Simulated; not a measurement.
# Response of NbN to small distortions

```
Nb N
1.0
     0.00000    2.19450    2.19450
     2.19450    0.00000    2.19450
     2.19450    2.19450    0.00000
Nb N
1 1
Direct
  0.50000 0.50000 0.50000
  0.00000 0.00000 0.00000
```

Atoms are numbered in the order listed.

The cell is COD entry 1538667, as deposited and not checked against the literature; nothing was relaxed.

Method: DFT, PBEsol, all-electron LAPW, scalar-relativistic.

Sampling and basis: a Γ-centred 14×14×14 k mesh, Fermi–Dirac smearing of 0.08 eV, basis error target 1 meV/atom, no spin polarisation.

The unchanged cell is at -1.93 GPa.

In a metal, stresses and small energies carry noise from the k mesh.

x, y and z are the Cartesian axes of the cell as listed; fractional coordinates follow a strain, and an engineering shear is twice the off-diagonal strain component.

(1) With this change (equal xy, yz and zx engineering shear strains of -2 %), what becomes of the energy and stress?

(2) With this change (equal xy, yz and zx engineering shear strains of -1 %), what becomes of the energy and stress?

(3) With this change (equal xy, yz and zx engineering shear strains of +1 %), what becomes of the energy and stress?

With equal xy, yz and zx engineering shear strains of +2 %: energy change +3 meV/atom; stress change (xx, yy, zz, yz, xz, xy) 0.11, 0.11, 0.11, -1.45, -1.45, -1.45 GPa, compression positive.

Answers

(1) Energy change +3 meV/atom; stress change (xx, yy, zz, yz, xz, xy) 0.10, 0.10, 0.10, 1.60, 1.60, 1.60 GPa, compression positive.

(2) Energy change under 1 meV/atom; stress change (xx, yy, zz, yz, xz, xy) 0.03, 0.03, 0.03, 0.79, 0.79, 0.79 GPa, compression positive.

(3) Energy change under 1 meV/atom; stress change (xx, yy, zz, yz, xz, xy) 0.03, 0.03, 0.03, -0.76, -0.76, -0.76 GPa, compression positive.

Cost: 5 timed runs behind this (inputs of 2 atoms) needed 14 to 45 s of wall time each (median 43 s), on one thread of Intel Xeon 6975P-C (Granite Rapids) or Intel Xeon Platinum 8488C (Sapphire Rapids). Launch command: `dft run input.yaml --threads 1 --pin off --max-ram 3072MiB --backend cpu --events-out ev --progress --plain --runs-dir out`. The hosts were shared with other jobs. The program was a development build.
